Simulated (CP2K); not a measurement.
Here is a CP2K 2026.2 calculation.

ti3alc_dos.inp

```
&GLOBAL
  PROJECT ti3alc_dos
  RUN_TYPE ENERGY_FORCE
  PRINT_LEVEL LOW
&END GLOBAL
&FORCE_EVAL
  METHOD QS
  STRESS_TENSOR ANALYTICAL
  &DFT
    BASIS_SET_FILE_NAME BASIS_MOLOPT_UZH
    POTENTIAL_FILE_NAME GTH_POTENTIALS
    &MGRID
      CUTOFF 450
      REL_CUTOFF 60
      NGRIDS 5
    &END MGRID
    &QS
      METHOD GPW
      EPS_DEFAULT 1.0E-10
    &END QS
    &KPOINTS
      SCHEME MONKHORST-PACK 7 7 7
      GAMMA_CENTERED T
      SYMMETRY T
      SYMMETRY_BACKEND SPGLIB
    &END KPOINTS
    &SCF
      SCF_GUESS ATOMIC
      EPS_SCF 1.0E-6
      MAX_SCF 100
      ADDED_MOS 25
      CHOLESKY OFF
      EPS_EIGVAL 1.0E-7
      &DIAGONALIZATION ON
        ALGORITHM STANDARD
      &END DIAGONALIZATION
      &MIXING ON
        METHOD BROYDEN_MIXING
        ALPHA 0.4
        BETA 1.5
        NBUFFER 8
      &END MIXING
      &SMEAR ON
        METHOD FERMI_DIRAC
        ELECTRONIC_TEMPERATURE [K] 1160.452
      &END SMEAR
    &END SCF
    &XC
      &XC_FUNCTIONAL
        &LDA_X
        &END LDA_X
        &LDA_C_PW
        &END LDA_C_PW
      &END XC_FUNCTIONAL
    &END XC
    &PRINT
      &KPOINTS ON
      &END KPOINTS
      &MULLIKEN ON
      &END MULLIKEN
      &MO ON
        ENERGIES T
        OCCUPATION_NUMBERS T
        &EACH
          QS_SCF 0
        &END EACH
        ADD_LAST NUMERIC
      &END MO
      &E_DENSITY_CUBE ON
        STRIDE 1
      &END E_DENSITY_CUBE
      &V_HARTREE_CUBE ON
        STRIDE 1
      &END V_HARTREE_CUBE
      &ELF_CUBE ON
        STRIDE 1
      &END ELF_CUBE
      &DOS ON
        &CURVE
          ENERGY_UNIT EV
          ENERGY_ZERO ABSOLUTE
          &BROADEN
            TYPE GAUSSIAN
            WIDTH [eV] 0.15
          &END BROADEN
        &END CURVE
        DELTA_E 0.001837
      &END DOS
    &END PRINT
  &END DFT
  &SUBSYS
    &CELL
      A 4.1699373300 0.0000000000 0.0000000000
      B 0.0000000000 4.1699373300 0.0000000000
      C 0.0000000000 0.0000000000 4.1699373300
      PERIODIC XYZ
    &END CELL
    &COORD
      Ti  0.0000000000 2.0849686650 2.0849686650
      Ti  2.0849686650 0.0000000000 2.0849686650
      Ti  2.0849686650 2.0849686650 0.0000000000
      Al  0.0000000000 0.0000000000 0.0000000000
      C   2.0849686650 2.0849686650 2.0849686650
    &END COORD
    &KIND Ti
      BASIS_SET TZVP-MOLOPT-PBE-GTH-q12
      POTENTIAL GTH-PADE-q12
    &END KIND
    &KIND Al
      BASIS_SET TZVP-MOLOPT-PBE-GTH-q3
      POTENTIAL GTH-PADE-q3
    &END KIND
    &KIND C
      BASIS_SET TZVP-MOLOPT-PBE-GTH-q4
      POTENTIAL GTH-PADE-q4
    &END KIND
    &PRINT
      &ATOMIC_COORDINATES ON
      &END ATOMIC_COORDINATES
      &CELL ON
      &END CELL
    &END PRINT
  &END SUBSYS
  &PRINT
    &FORCES ON
    &END FORCES
    &STRESS_TENSOR ON
    &END STRESS_TENSOR
  &END PRINT
&END FORCE_EVAL
```

Potentials or basis: GTH_POTENTIALS Ti GTH-PADE-q12, Al GTH-PADE-q3, C GTH-PADE-q4; TZVP-MOLOPT-PBE-GTH basis.

Run with:

```console
$ OMP_NUM_THREADS=1 cp2k.psmp -i ti3alc_dos.inp -o ti3alc_dos.out
```

Question: Predict the band gap on the k mesh.

Answer: None (metal or under the smearing width).

Question: Predict the Mulliken charges.

Answer: Ti +0.05; Al +0.09; C -0.24 e.

Question: Estimate the pressure.

Answer: -7.1 GPa.

States per cell in windows of 1 eV (zero at the Fermi level; states under -8 eV left out):
```
from (eV)  total
     -8.0   0.00
     -7.0   0.86
     -6.0   1.50
     -5.0   2.21
     -4.0   2.15
     -3.0   3.34
     -2.0   4.44
     -1.0   2.46
      0.0   5.50
      1.0   6.47
      2.0   2.44
      3.0   5.96
      4.0   2.63
      5.0   2.42
      6.0   2.37
      7.0   2.54
```

Caveat: the basis of atomic orbitals isn't converged, which shifts pressures, moduli and gaps.

Timing: the CP2K run behind this (5 atoms in its input) took 1.8 min on one thread of Arm Neoverse V1. The host was shared with other jobs, which can slow a run.
